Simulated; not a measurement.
# Ta under changes of volume

One of the cells (18.010 Å³/atom); the others are scaled copies at fixed shape and fractional positions:

```xyz
1
Lattice="-1.6513 1.6513 1.6513 1.6513 -1.6513 1.6513 1.6513 1.6513 -1.6513" Properties=species:S:1:pos:R:3 pbc="T T T"
Ta    0.0000    0.0000    0.0000
```

- Program: an electronic-structure code
- Functional: r2SCAN
- Potentials or basis: all-electron LAPW, scalar-relativistic
- Cutoff: 262 eV (chosen from the basis error)
- Basis error allowed: 0.001 eV/atom
- k mesh: 11 × 11 × 11
- Occupations: fermi-dirac, width 0.05 eV
- Spin: no spin polarisation

```csv
volume (Å³/atom),energy over the lowest point (meV/atom),pressure (GPa)
16.930,41.95,13.8
17.290,17.54,8.6
17.650,?,?
18.010,0.00,-0.1
18.371,4.69,-3.8
18.731,17.40,-7.3
19.091,37.50,-10.5
```

What does the run at 17.650 Å³/atom give?

Energy over the lowest point 3.96 meV/atom; pressure 4.1 GPa.

Worked out: A Birch-Murnaghan fit of order 3 (a polynomial in V^(-2/3)) to the other rows has its minimum at 17.99 Å³/atom with B0 = V·E''(V) = 196 GPa and B' = 3.8. It gives 3.93 meV/atom at 17.650 Å³/atom, against the run's 3.96, and -dE/dV = 3.9 GPa, against 4.1.

Energies are extrapolated to zero smearing.

The runs don't all hold the same shells in valence.

Cost: 7 timed runs behind this (r2SCAN single point) needed 10 to 14 s of wall time each (median 12 s), on one thread of Arm Neoverse V1. Launch command: `dft run input.yaml --threads 1 --pin off --max-ram 3072MiB --backend cpu --events-out ev --progress --plain --runs-dir out`. The hosts were shared with other jobs. The program was a development build.
